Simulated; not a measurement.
The system is NiO2.

```xyz
3
Lattice="2.7988 0.0000 0.0000 -1.3994 2.4238 0.0000 0.0000 0.0000 4.6183" Properties=species:S:1:pos:R:3 pbc="T T T"
Ni    0.0000    0.0000    2.3091
O     0.0000    1.6159    1.3576
O     1.3994    0.8079    3.2607
```

The cell comes from a database or a generator and needn't be the stable form of this composition.

Base run:

```yaml
Program: an electronic-structure code
Functional: LDA
Potentials_or_basis: all-electron LAPW, scalar-relativistic
Cutoff: 440 eV (chosen from the basis error)
Basis_error_allowed: 0.002 eV/atom
k_mesh: 11 × 11 × 6
Occupations: fermi-dirac, width 0.05 eV
Spin: collinear spin, ferromagnetic start
Starting_moments: "[1.0, 0.0, 0.0] μB"
```

Its results: band gap on the k mesh 0.83 eV, indirect (least direct gap 1.09 eV); pressure -11.0 GPa; net moment 0.00 μB per cell; largest force 0.856 eV/Å.

Problem. The run is repeated on the same cell with these changes: functional from LDA to PBEsol. What comes out?

Solution. Band gap on the k mesh 0.90 eV, indirect (least direct gap 1.16 eV); pressure -4.6 GPa; net moment 0.00 μB per cell; largest force 0.477 eV/Å.

PBEsol binds less tightly than LDA, so the same cell stands under more pressure.

Caveats: the starting moments weren't kept.

A k mesh can miss the band edges.

Wall time of the runs with 3 atoms in the input: LDA band structure, 22 s; PBEsol band structure, 23 s. They ran on 4 threads of Arm Neoverse V2. Launch command: `dft run input.yaml --threads 4 --pin off --max-ram 12288MiB --backend cpu --events-out ev --progress --plain --runs-dir out`. Each time covers all that its run computed. The hosts were shared with other jobs. The program was a development build.
